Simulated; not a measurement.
**Fixed-spin-moment curve of TlCu$_{2}$S$_{2}$**

System: TlCu$_{2}$S$_{2}$, a measured crystal structure (space group I4/mmm); the cell holds 5 atoms. Sizeable forces remain on the atoms, so the positions aren't those of the computed minimum. Source: COD entry 9012392; the sample's temperature and pressure aren't taken into account, and it need not be the stable phase.

```
Tl Cu S
1.0
    -1.88855    1.88855    6.68955
     1.88855   -1.88855    6.68955
     1.88855    1.88855   -6.68955
Tl Cu S
1 2 2
Direct
  0.00000 0.00000 0.00000
  0.75000 0.25000 0.50000
  0.25000 0.75000 0.50000
  0.36000 0.36000 0.00000
  0.64000 0.64000 0.00000
```

Numbers behind element symbols give the atom's place in this list.

Level of theory: DFT, PBE, PAW, plane waves, scalar-relativistic.

| Setting | Value |
| --- | --- |
| Plane-wave cutoff | 420 eV |
| k-point mesh | 5×5×7 (Γ-centred) |
| Occupations | Fermi–Dirac smearing, 0.03 eV |
| Valence electrons | 63 |

The total moment includes the space between the atomic spheres.

For a metal this mesh leaves errors of several meV/atom. The mesh has less symmetry than the lattice, which lowers the symmetry of the run.

The total moment of the cell is held fixed (separate Fermi levels for the two spins), shared at the start among the Cu atoms with one sign; no search for lower states follows. F is the free energy per cell, and F(lowest) that of the lowest run, the runs with a free moment included. Each row is one local solution, which need not be the lowest state at that M. The run at M = 0 starts without moments and gives the spin-unpolarised solution; a state with cancelling moments wasn't tried, and may lie lower. The program warns that the SCF threshold is loose for stress, so pressures can be off by 0.1 GPa or more.

The run at M = 0.60 μB took 14 s on 2 threads of Arm Neoverse V2, on a shared host, peak memory 0.56 GiB.

```tsv
fixed M (μB/cell)	F − F(lowest) (meV/cell)	moments of Cu2 Cu3 S4 S5 (μB)	pressure (GPa)
0.00	0	0.00 0.00 0.00 0.00	-0.5
0.15	2	0.03 0.03 0.03 0.03	-0.5
0.30	9	0.07 0.07 0.06 0.06	-0.5
0.45	21	0.10 0.10 0.08 0.08	-0.4
0.60	38	0.14 0.14 0.11 0.11	-0.3
0.75	59	0.17 0.17 0.14 0.14	-0.2
0.90	85	0.20 0.20 0.17 0.17	0.0
1.05	153	0.23 0.23 0.20 0.20	0.1
1.20	307	0.25 0.25 0.21 0.21	0.2
```

The lowest fixed-moment run is the one at M = 0.00 μB (0 meV). With the constraint released: “parallel moments, free total moment [Cu2 1.00, Cu3 1.00 μB]” ends at 0.00 μB, 0 meV; “parallel moments scaled by 0.1, free total moment [Cu2 0.10, Cu3 0.10 μB]” ends at 0.00 μB, 0 meV. The k-mesh has less symmetry than the lattice, and differences of a few meV aren't converged.
